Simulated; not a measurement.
**GaP: a trial structure relaxed**

Where does this trial cell of GaP go when cell and atoms are let free?

Computed with an electronic-structure code (DFT PBE, scalar-relativistic, plane waves, PAW, unless a step's input says otherwise).

**What was measured.**

“Selective Growth of GaP Crystals on CMOS-Compatible Si Nanotip Wafers by Gas Source Molecular Beam Epitaxy”, 2024, pmc:10995952 quotes, for a bulk crystal of GaP: lattice constant a 5.4505 Å.

How close the calculation comes is told below.

## (1) Starting point

The structure is cubic, space group F-43m (No. 216). Conventional cell: a = 5.451 Å, b = 5.451 Å, c = 5.451 Å, α = 90.00°, β = 90.00°, γ = 90.00°. Ga (site symmetry -43m) has 4 P at 2.36 Å as nearest neighbours. P (site symmetry -43m) has 4 Ga at 2.36 Å as nearest neighbours.

Coordinates:

```
CELL_PARAMETERS angstrom
0.00000 2.72525 2.72525
2.72525 0.00000 2.72525
2.72525 2.72525 0.00000
ATOMIC_POSITIONS crystal
Ga 0.00000 0.00000 0.00000
P 0.25000 0.25000 0.25000
```

The start is a polymorph listed in a database, not an invented cell.

## (2) Probe: one point on a coarse mesh

input.yaml

```yaml
crystal:
  lattice:
    - [0.0, 2.72525001, 2.72525001]
    - [2.72525001, 0.0, 2.72525001]
    - [2.72525001, 2.72525001, 0.0]
  atoms:
    - { symbol: Ga, position: [0.0, 0.0, 0.0] }
    - { symbol: P, position: [0.25, 0.25, 0.25] }
basis:
  ecutwfc: 420
kpoints:
  mp_grid: { grid: [6, 6, 6] }
hamiltonian:
  xc: pbe
scf:
  occupations: { method: gaussian, width: 0.1 }
  lower_state_search: "off"
output:
  forces: true
  stress: true
  eigenvalues: true
```

Run with:

```console
dft run input.yaml --threads 1 --pin off --max-ram 2560MiB --backend cpu --events-out ev --progress --plain --runs-dir out
```

The program printed, shortened:

```text
[...]
SCF converged after 7 iterations
Free energy (F): -4539.534185 eV
[...]
E sigma→0 (E₀):  -4539.534185 eV
Fermi energy:    7.917618 eV
[...]
--- Forces (eV/Å), atoms counted from 1 ---
  atom   1  Ga     0.00000000     0.00000000     0.00000000
  atom   2  P     -0.00000000     0.00000000     0.00000000
[...]
--- Stress (GPa, compression-positive) ---
        2.531801      -0.000000       0.000000
       -0.000000       2.531801       0.000000
       -0.000000       0.000000       2.531801
  P = ⅓ Tr σ = 2.5318 GPa (25.318 kbar)
--- Band table (eV; the first three rows and the last of 16) ---
  k-point 0: bands = ["-7.4462", "-7.4462", "-7.4462", "-7.3467", "-7.3467", "-5.4013", "7.0923", "7.0923", "7.0923", "8.9192", "10.9731", "10.9731", "10.9731"]
[...]
```

Run time: 2.8 s. Hardware: 1 thread of AMD EPYC (Zen 3), shared host; peak memory 0.3 GiB.

The probe gives pressure 2.5 GPa, largest force 0.00 eV/Å, gap on this mesh 1.65 eV. The coarse relaxation is skipped.

## (3) Full relaxation

Changes to input.yaml since step 2:

```diff
@@ -11,3 +11,3 @@
 kpoints:
-  mp_grid: { grid: [6, 6, 6] }
+  mp_grid: { grid: [8, 8, 8] }
 hamiltonian:
@@ -15,4 +15,3 @@
 scf:
-  occupations: { method: gaussian, width: 0.1 }
-  lower_state_search: "off"
+  occupations: { method: gaussian, width: 0.02 }
 output:
@@ -21 +20,6 @@
   eigenvalues: true
+relax:
+  adjacent_minimum: "off"
+  f_tol: 0.01
+  max_steps: 80
+  cell: { stress_tol: 0.05 }
```

Run with:

```console
dft run input.yaml --threads 1 --pin off --max-ram 2560MiB --backend cpu --events-out ev --progress --plain --runs-dir out
```

The program printed:

```text
Warning: RAYON_NUM_THREADS=1 ignored (pool sized by the plan → 1); use --threads N
Engine: dft, x86_64-unknown-linux-gnu
Pseudopotentials: kind: paw
Pseudopotential: Ga, paw, valence charge 13, recommended cutoff 420 eV (normal), Ga.paw
Pseudopotential: P, paw, valence charge 5, recommended cutoff 420 eV (normal), P.paw
Functional definition: PBE
  parameter kappa = 0.804
  parameter beta = 0.06672455060314922
  exchange = pbe_x(kappa = kappa, mu = beta*pi^2/3)
  correlation = pbe_c(beta = beta)
Crystal: 2 atoms, lattice volume = 40.481 Å³
Basis set: ecut = 420 eV, 749 PW (Γ), exchange–correlation on 54×54×54 points (8 copies of the dense FFT grid, shifted against one another)
Bands: 13, of which v1, the nominal top of the filled ones, is band 9 counted from 1 (8 counted from 0)
Symmetry: 24 space group operations
Space group: F-43m (ITA 216), of the structure as read, at distance tolerance 3.4e-5 Å
k-points: 29 of 512 (time reversal used)
Non-local potential: Ga, projectors of the file, l = 0: 2, l = 1: 2, l = 2: 3, l = 3: 1
Non-local potential: P, projectors of the file, l = 0: 2, l = 1: 2, l = 2: 2
PAW form: soft (Blöchl's): semilocal exchange-correlation on the pseudo side does not see the compensation charge
PAW one-centre angular grid: Ga, 590 points (default); XC on 64 Gauss nodes
PAW one-centre angular grid: P, 110 points (default); XC on 64 Gauss nodes
Initial density: superposition of atomic densities (neutral atoms: chi_scale 0, normalization atom), corrected by the library's trained network
Initial wavefunctions: pseudopotential atomic-orbital guess
Functional: x = pbe(κ = 0.804, μ = 0.2195149727645171), c = pbe(β = 0.06672455060314922)
SCF iter   1: F=—  HF=-4539.548925 eV  |F-HF|=—  |Δ(HF+E_count)|=         —  Δρ=1.57e-3  dr2=1.34e-3  ethr=1.77e-3  ⟨swp⟩=6.6  Hψ=2584  notcnv=0
preconditioner: auto → none  [insulator: Δε(μ)=1.630 eV  Ē_g=15.513 eV  σ=0.020 eV  W_gap=1.00  n_scr=14 (ndim 8)  ℏωp=24.8 eV  f_vac=0.011  D(μ)=0.00/eV (n_scr^D=0)  ε∞_Penn≈3.5]
SCF iter   2: F=—  HF=-4539.548050 eV  |F-HF|=—  |Δ(HF+E_count)|=   8.75e-4  Δρ=1.30e-3  dr2=4.63e-4  ethr=7.42e-6  ⟨swp⟩=2.5  Hψ=1006  notcnv=0
SCF iter   3: F=—  HF=-4539.547848 eV  |F-HF|=—  |Δ(HF+E_count)|=   2.03e-4  Δρ=4.33e-4  dr2=5.76e-5  ethr=2.57e-6  ⟨swp⟩=2.0  Hψ=736  notcnv=0
SCF iter   4: F=—  HF=-4539.547891 eV  |F-HF|=—  |Δ(HF+E_count)|=   4.28e-5  Δρ=1.27e-4  dr2=4.26e-6  ethr=3.20e-7  ⟨swp⟩=2.0  Hψ=642  notcnv=0
SCF iter   5: F=—  HF=-4539.547891 eV  |F-HF|=—  |Δ(HF+E_count)|=   1.99e-7  Δρ=3.18e-5  dr2=4.37e-7  ethr=2.37e-8  ⟨swp⟩=2.0  Hψ=638  notcnv=0
SCF iter   6: F=-4539.547891 eV  HF=-4539.547891 eV  |F-HF|=2.40e-8  |Δ(HF+E_count)|=   4.53e-7  Δρ=1.07e-5  dr2=2.89e-8  ethr=5.56e-10  ⟨swp⟩=7.0  Hψ=2014  notcnv=0
SCF 1 converged in 6 iterations: F = -4539.547891 eV  dr2 = 2.89e-8
relax step   1: F+E_penalty+E_count = -4539.54789121 eV  Δ(F+E_penalty+E_count) = +0.000e0 eV  max|allowed force component| = 2.498e-16 eV/Å  Δτ_max = 0.0000 Å  P = +2.505 GPa  Ω = 40.481 Å³  (6 SCF iters, dr2 threshold 1.00e-7 eV, accepted)
Crystal: 2 atoms, lattice volume = 41.332 Å³
Basis set: ecut = 420 eV, 869 PW (Γ), exchange–correlation on 54×54×54 points (8 copies of the dense FFT grid, shifted against one another)
Initial density: handed on by an earlier stage of this run
Initial wavefunctions: those handed on with the density
iter 1 solved again at ethr=3.35e-6 eV; its pass at ethr=3.10e-3 eV (dr2=6.04e-4 eV) is discarded
SCF iter   1: F=—  HF=-4539.556354 eV  |F-HF|=—  |Δ(HF+E_count)|=         —  Δρ=1.04e-3  dr2=6.46e-4  ethr=3.35e-6  ⟨swp⟩=2.0  Hψ=2778  notcnv=0
preconditioner: auto → none  [insulator: Δε(μ)=1.604 eV  Ē_g=15.421 eV  σ=0.020 eV  W_gap=1.00  n_scr=14 (ndim 8)  ℏωp=24.5 eV  f_vac=0.013  D(μ)=0.00/eV (n_scr^D=0)  ε∞_Penn≈3.5]
SCF iter   2: F=—  HF=-4539.556240 eV  |F-HF|=—  |Δ(HF+E_count)|=   1.13e-4  Δρ=4.17e-4  dr2=7.50e-5  ethr=3.35e-6  ⟨swp⟩=2.0  Hψ=486  notcnv=0
SCF iter   3: F=—  HF=-4539.556246 eV  |F-HF|=—  |Δ(HF+E_count)|=   5.86e-6  Δρ=1.71e-4  dr2=1.14e-5  ethr=4.17e-7  ⟨swp⟩=3.0  Hψ=664  notcnv=0
SCF iter   4: F=—  HF=-4539.556248 eV  |F-HF|=—  |Δ(HF+E_count)|=   1.31e-6  Δρ=4.41e-5  dr2=5.35e-7  ethr=6.32e-8  ⟨swp⟩=2.0  Hψ=638  notcnv=0
SCF iter   5: F=-4539.556248 eV  HF=-4539.556248 eV  |F-HF|=8.04e-8  |Δ(HF+E_count)|=   6.29e-9  Δρ=1.42e-5  dr2=5.51e-8  ethr=1.11e-9  ⟨swp⟩=7.0  Hψ=2080  notcnv=0
SCF 2 converged in 5 iterations: F = -4539.556248 eV  dr2 = 5.51e-8
relax step   2: F+E_penalty+E_count = -4539.55624766 eV  Δ(F+E_penalty+E_count) = -8.356e-3 eV  max|allowed force component| = 5.204e-17 eV/Å  Δτ_max = 0.0000 Å  P = +0.752 GPa  Ω = 41.332 Å³  energy of the carried Pulay correction = -2.164e-4 eV  (5 SCF iters, dr2 threshold 2.00e-7 eV, accepted)
Crystal: 2 atoms, lattice volume = 41.709 Å³
iter 1 solved again at ethr=6.51e-7 eV; its pass at ethr=3.10e-3 eV (dr2=1.17e-4 eV) is discarded
SCF iter   1: F=—  HF=-4539.557094 eV  |F-HF|=—  |Δ(HF+E_count)|=         —  Δρ=4.41e-4  dr2=1.19e-4  ethr=6.51e-7  ⟨swp⟩=2.3  Hψ=2697  notcnv=0
preconditioner: auto → none  [insulator: Δε(μ)=1.580 eV  Ē_g=15.380 eV  σ=0.020 eV  W_gap=1.00  n_scr=14 (ndim 8)  ℏωp=24.4 eV  f_vac=0.013  D(μ)=0.00/eV (n_scr^D=0)  ε∞_Penn≈3.5]
SCF iter   2: F=—  HF=-4539.557074 eV  |F-HF|=—  |Δ(HF+E_count)|=   1.96e-5  Δρ=1.81e-4  dr2=1.41e-5  ethr=6.51e-7  ⟨swp⟩=2.0  Hψ=480  notcnv=0
SCF iter   3: F=—  HF=-4539.557076 eV  |F-HF|=—  |Δ(HF+E_count)|=   2.27e-6  Δρ=6.97e-5  dr2=1.98e-6  ethr=7.81e-8  ⟨swp⟩=2.9  Hψ=664  notcnv=0
SCF iter   4: F=-4539.557077 eV  HF=-4539.557077 eV  |F-HF|=1.24e-7  |Δ(HF+E_count)|=   4.34e-7  Δρ=1.92e-5  dr2=9.85e-8  ethr=1.11e-9  ⟨swp⟩=4.9  Hψ=2224  notcnv=0
SCF 3 converged in 4 iterations: F = -4539.557077 eV  dr2 = 9.85e-8
relax step   3: F+E_penalty+E_count = -4539.55707668 eV  Δ(F+E_penalty+E_count) = -8.290e-4 eV  max|allowed force component| = 7.980e-17 eV/Å  Δτ_max = 0.0000 Å  P = +0.038 GPa  Ω = 41.709 Å³  energy of the carried Pulay correction = -3.107e-4 eV  (4 SCF iters, dr2 threshold 2.00e-7 eV, accepted)
Initial wavefunctions: pseudopotential atomic-orbital guess (no wavefunctions were taken with the density)
iter 1 solved again at ethr=1.14e-6 eV; its pass at ethr=3.10e-3 eV (dr2=2.06e-4 eV) is discarded
SCF iter   1: F=—  HF=-4539.556291 eV  |F-HF|=—  |Δ(HF+E_count)|=         —  Δρ=3.42e-4  dr2=1.13e-6  ethr=1.14e-6  ⟨swp⟩=3.1  Hψ=3444  notcnv=0
preconditioner: auto → none  [insulator: Δε(μ)=1.583 eV  Ē_g=15.379 eV  σ=0.020 eV  W_gap=1.00  n_scr=14 (ndim 8)  ℏωp=24.4 eV  f_vac=0.011  D(μ)=0.00/eV (n_scr^D=0)  ε∞_Penn≈3.5]
SCF iter   2: F=—  HF=-4539.557122 eV  |F-HF|=—  |Δ(HF+E_count)|=   8.31e-4  Δρ=1.73e-4  dr2=4.83e-7  ethr=6.26e-9  ⟨swp⟩=2.1  Hψ=660  notcnv=0
SCF iter   3: F=—  HF=-4539.557346 eV  |F-HF|=—  |Δ(HF+E_count)|=   2.24e-4  Δρ=7.05e-5  dr2=7.67e-8  ethr=2.68e-9  ⟨swp⟩=2.0  Hψ=650  notcnv=0
SCF iter   4: F=—  HF=-4539.557390 eV  |F-HF|=—  |Δ(HF+E_count)|=   4.38e-5  Δρ=3.72e-6  dr2=1.31e-9  ethr=4.26e-10  ⟨swp⟩=2.0  Hψ=641  notcnv=0
SCF iter   5: F=—  HF=-4539.557390 eV  |F-HF|=—  |Δ(HF+E_count)|=   8.56e-8  Δρ=4.48e-7  dr2=6.94e-11  ethr=7.26e-12  ⟨swp⟩=2.1  Hψ=644  notcnv=0
SCF iter   6: F=-4539.557390 eV  HF=-4539.557390 eV  |F-HF|=1.13e-10  |Δ(HF+E_count)|=  2.24e-10  Δρ=1.91e-7  dr2=9.11e-12  ethr=1.00e-12  ⟨swp⟩=7.0  Hψ=2027  notcnv=0
SCF 4 converged in 6 iterations: F = -4539.557390 eV  dr2 = 9.11e-12
relax step   4: F+E_penalty+E_count = -4539.55738960 eV  Δ(F+E_penalty+E_count) = -3.129e-4 eV  max|allowed force component| = 3.816e-17 eV/Å  Δτ_max = 0.0000 Å  P = +0.042 GPa  Ω = 41.709 Å³  stress off target by 4.19e-2 GPa  SCF on the basis re-selected at this cell (its energy is not comparable with the rows above)  (6 SCF iters)
basis re-selected at this cell: Δ(F+E_penalty+E_count) = -3.129e-4 eV, ΔP = +0.004 GPa vs the last step (what re-selecting the basis moved, of the pressure what is left beyond the Pulay correction that the steps carried, after the strain that the cell walked since its last selection, with what the two solves' SCF thresholds leave and, on support functions, any second-order correction that the steps lacked; it is no measure of the basis error at this ecutwfc). This SCF's stress stands 4.19e-2 GPa from its target on what of the cell is left free (relax.cell.stress_tol is 5.00e-2 GPa) and its largest allowed force component is 3.82e-17 eV/Å (relax.f_tol is 1.00e-2 eV/Å): within both
SCF converged after 6 iterations
Free energy (F): -4539.557390 eV
Harris-Foulkes:  -4539.557390 eV  (|F-HF|=1.13e-10)
Internal energy: -4539.557390 eV  (E = F + TS)
E sigma→0 (E₀):  -4539.557390 eV
Fermi energy:    7.505243 eV
--- Per-component energies (eV) ---
  E_band       = -63.675424
  E_kinetic    = 185.391406
  E_local      = -2220.431169  (includes V_loc(G=0)·N_el)
  E_nonlocal   = 458.828509
  E_hartree    = 1025.153981
  E_xc         = -130.312705
  E_vxc        = -118.412085  (∫ρ·V_xc dr)
  E_paw        = -2558.555069  (= ΣΔE_a)
  E_vpaw       = -419.359950  (= ΣTr[D̂ρ^β])
  E_aug_tail   = -0.000086  (compensation charges beyond the density's cutoff)
  E_ewald      = -1299.632256
  E_smearing   = -0.000000  (= −TS)
  E_closure    = -0.000000  (closes the sum)
  Σ components = -4539.557390   (vs F -4539.557390, Δ=0.00e0)
--- Forces (eV/Å), atoms counted from 1 ---
  atom   1  Ga    -0.00000000    -0.00000000    -0.00000000
  atom   2  P     -0.00000000     0.00000000    -0.00000000
  max |Σ_I F_I| component: 8.33e-17 eV/Å
--- Stress (GPa, compression-positive) ---
        0.041914       0.000000       0.000000
        0.000000       0.041914       0.000000
        0.000000       0.000000       0.041914
  P = ⅓ Tr σ = 0.0419 GPa (0.419 kbar)
--- Band table (eV; the first three rows and the last of 29) ---
  k-point 0: bands = ["-7.7708", "-7.7708", "-7.7708", "-7.6801", "-7.6801", "-5.5574", "6.7137", "6.7137", "6.7137", "8.2965", "10.6057", "10.6057", "10.6057"]
  k-point 1: bands = ["-7.7828", "-7.7665", "-7.7665", "-7.6801", "-7.6801", "-5.3630", "5.0890", "6.4949", "6.4949", "8.9994", "10.9417", "10.9417", "11.1174"]
  k-point 2: bands = ["-7.8095", "-7.7574", "-7.7574", "-7.6789", "-7.6789", "-4.8122", "2.9031", "6.0793", "6.0793", "8.7668", "11.4377", "11.4377", "12.9091"]
  k-point 28: bands = ["-7.8601", "-7.7358", "-7.7163", "-7.6935", "-7.6720", "-2.6466", "0.2928", "3.2784", "3.4358", "11.4082", "11.4456", "12.7276", "12.8638"]
--- Relaxed structure (3 steps of the walk, 3 accepted, 1 SCFs on fresh bases) ---
  F+E_penalty+E_count = -4539.55738960 eV   max|allowed force component| = 3.816e-17 eV/Å   (the final SCF, on the basis selected at the relaxed cell)
  cell:  # Å, volume = 41.7090 Å³
    - [1.7324264911845008e-33, 2.7525368162445365, 2.7525368162445365]
    - [2.7525368162445365, 3.5158067026979576e-33, 2.7525368162445365]
    - [2.7525368162445365, 2.7525368162445365, 4.127251346645429e-33]
  atoms:
    - { symbol: Ga, position: [-7.2142132930229884e-34, 6.97864714467938e-34, 6.213057162562656e-34] }
    - { symbol: P, position: [0.25, 0.25, 0.25] }
```

Run time: 18 s. Hardware: 1 thread of AMD EPYC (Zen 3), shared host; peak memory 0.34 GiB.

Step by step:

| step | E - E(step 1) (eV/cell) | largest force component (eV/Å) | pressure (GPa) | volume (Å³) |
| --- | --- | --- | --- | --- |
| 1 | 0.0000 | 0.0000 | 2.51 | 40.48 |
| 2 | -0.0084 | 0.0000 | 0.75 | 41.33 |
| 3 | -0.0092 | 0.0000 | 0.04 | 41.71 |
| 4 | -0.0095 | 0.0000 | 0.04 | 41.71 |

Step 1 is the start. Step 4 repeats the geometry before it on a plane-wave basis chosen anew for that cell, so its energy need not be comparable with the rows above.

Lengths and angles in the start's conventional setting:

|  | before | after | change |
| --- | --- | --- | --- |
| a (Å) | 5.451 | 5.505 | +1.0 % |
| b (Å) | 5.451 | 5.505 | +1.0 % |
| c (Å) | 5.451 | 5.505 | +1.0 % |
| volume (Å³/atom) | 20.24 | 20.85 | +3.0 % |
| shortest distance (Å) | 2.360 | 2.384 | +1.0 % |
| space group (0.01 Å) | F-43m | F-43m | same |

The run keeps the 24 symmetry operations of the start, so it could not have lowered the symmetry.

## (4) The same system, input altered

input.yaml

```yaml
crystal:
  lattice:
    - [0.0, 2.7525368162, 2.7525368162]
    - [2.7525368162, 0.0, 2.7525368162]
    - [2.7525368162, 2.7525368162, 0.0]
  atoms:
    - { symbol: Ga, position: [0.0, 0.0, 0.0] }
    - { symbol: P, position: [0.25, 0.25, 0.25] }
basis:
  ecutwfc: 420
kpoints:
  mp_grid: { grid: [8, 8, 8] }
hamiltonian:
  xc: lda+u
scf:
  occupations: { method: gaussian, width: 0.02 }
  max_iter: 100
output:
  forces: true
  eigenvalues: true
  stress: true
```

Run with:

```console
dft run input.yaml --threads 1 --pin off --max-ram 2560MiB --backend cpu --events-out ev --progress --plain --runs-dir out
```

The program printed:

```text
Error: YAML parse error: error: line 14 column 7: hamiltonian.xc: unknown variant `lda+u`, expected one of `lda`, `lda-pw`, `pw92`, `pbe`, `pbesol`, `rpbe`, `revpbe`, `blyp`, `pbe0`, `revpbe0`, `b3lyp`, `b3lyp5`, `hse06`, `wpbeh`, `hiss`, `lc_wpbe`, `cam_b3lyp`, `hf`, `r2scan`, `r2scanh`, `r2scan0`, `r2scan50`
  --> <input>:14:7
   |
12 |   mp_grid: { grid: [8, 8, 8] }
13 | hamiltonian:
14 |   xc: lda+u
   |       ^ hamiltonian.xc: unknown variant `lda+u`, expected one of `lda`, `lda-pw`, `pw92`, `pbe`, `pbesol`, `rpbe`, `revpbe`, `blyp`, `pbe0`, `revpbe0`, `b3lyp`, `b3lyp5`, `hse06`, `wpbeh`, `hiss`, `lc_wpbe`, `cam_b3lyp`, `hf`, `r2scan`, `r2scanh`, `r2scan0`, `r2scan50`
15 | scf:
16 |   occupations: { method: gaussian, width: 0.02 }
   |
```

Run time: 0.09 s. Hardware: 1 thread of AMD EPYC (Zen 3), shared host; peak memory 0.026 GiB.

## (5) Reading the log

The run ended at the input check. Its message: «line 14 column 7: hamiltonian.xc: unknown variant `lda+u`, expected one of `lda`, `lda-pw`, `pw92`, `pbe`, `pbesol`, `rpbe`, `revpbe`, `blyp`, ...»

In the input, hamiltonian.xc is lda+u. The functional or method isn't one that the program knows by that name.

The cure: set hamiltonian.xc to pbe. Any name on the list would pass the check; a listed functional of a like name need not be the same functional.

## (6) Outcome

| quantity | value |
| --- | --- |
| symmetry at the end (tolerance 0.02 Å) | space group F-43m (No. 216) |
| conventional cell | a = 5.505 Å, b = 5.505 Å, c = 5.505 Å, α = 90.00°, β = 90.00°, γ = 90.00° |
| volume | 20.85 Å³/atom |
| energy over the elements, black P | -0.43 eV/atom |
| gap on the mesh | 1.58 eV |

**Reading.** The space group F-43m (No. 216) is kept, and the volume per atom grows by 3.0 % from the first guess. It lies below the elements, which doesn't yet make it stable: competing phases were not computed in this session. No finished test with a distortion of lower symmetry is shown, so the end may be a saddle point. Measured lattice constant a of GaP: 5.4505 Å (quoted in “Selective Growth of GaP Crystals on CMOS-Compatible Si Nanotip Wafers by Gas Source Molecular Beam Epitaxy”, 2024, pmc:10995952). This calculation gives 5.505 Å (+1.0 %). That is the cell relaxed with PBE. The calculation is for a static lattice.
